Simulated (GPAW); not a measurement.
TiTe2:

```
Te Ti
1.0
     3.77700    0.00000    0.00000
    -1.88850    3.27098    0.00000
     0.00000    0.00000    6.49800
Te Ti
2 1
Cartesian
  0.0000 2.1807 4.7903
  1.8885 1.0903 1.7077
  0.0000 0.0000 0.0000
```

* Program: GPAW 26.7.0
* Task: relaxation of cell and atoms
* Functional: PBEsol
* Potentials or basis: PAW data sets generated in the run's folder for this functional
* Cutoff: 600 eV
* Basis: pw
* k mesh: 6 × 6 × 3
* Occupations: fermi-dirac, width 0.05 eV
* Spin: no spin polarisation

At the start: pressure -2.7 GPa; volume 26.76 Å³/atom.

Where does the relaxation end?

Over 19 steps the energy falls by 9.9 meV/atom and the volume is 25.19 Å³/atom (-5.9 %); space group P-3m1 (No. 164, to 0.05 Å).

Step by step:
| step | energy change (eV) | largest force (eV/Å) | pressure (GPa) | volume (Å³) |
| --- | --- | --- | --- | --- |
| 1 | 0.0000 | 0.1923 | -2.74 | 80.28 |
| 2 | -0.0062 | 0.1377 | -2.41 | 79.91 |
| 3 | -0.0151 | 0.0361 | -1.77 | 79.23 |
| 4 | -0.0217 | 0.0956 | -0.91 | 78.32 |
| 5 | -0.0231 | 0.2244 | 0.02 | 77.31 |
| 6 | -0.0233 | 0.2185 | 0.00 | 77.31 |
| 7 | -0.0238 | 0.2071 | -0.04 | 77.31 |
| 8 | -0.0244 | 0.1906 | -0.10 | 77.31 |
| 9 | -0.0251 | 0.1698 | -0.17 | 77.31 |
| 10 | -0.0259 | 0.1458 | -0.25 | 77.30 |
| 11 | -0.0266 | 0.1197 | -0.33 | 77.27 |
| 12 | -0.0272 | 0.0930 | -0.41 | 77.23 |
| 13 | -0.0278 | 0.0650 | -0.48 | 77.16 |
| 14 | -0.0283 | 0.0379 | -0.52 | 77.05 |
| 15 | -0.0287 | 0.0146 | -0.53 | 76.88 |
| 16 | -0.0293 | 0.0016 | -0.47 | 76.65 |
| 17 | -0.0298 | 0.0083 | -0.35 | 76.35 |
| 18 | -0.0300 | 0.0045 | -0.15 | 75.98 |
| 19 | -0.0298 | 0.0073 | 0.10 | 75.57 |

Final structure:
```
Te Ti
1.0
     3.70393    0.00000    0.00000
    -1.85196    3.20769    0.00000
     0.00000    0.00000    6.36075
Te Ti
2 1
Cartesian
  0.0000 2.1385 4.6568
  1.8520 1.0692 1.7039
  0.0000 0.0000 0.0000
```

Caveat: the real-space grid changes only in steps as the cell moves; this functional lacks dispersion, which binds the layers, so the pressure and a relaxed spacing across them are unreliable.

Time and hardware: the PBEsol cell relaxation behind this (3 atoms in its input) needed 7.7 min of wall time on one thread of Arm Neoverse V1. The host was shared with other jobs, which can slow a run.
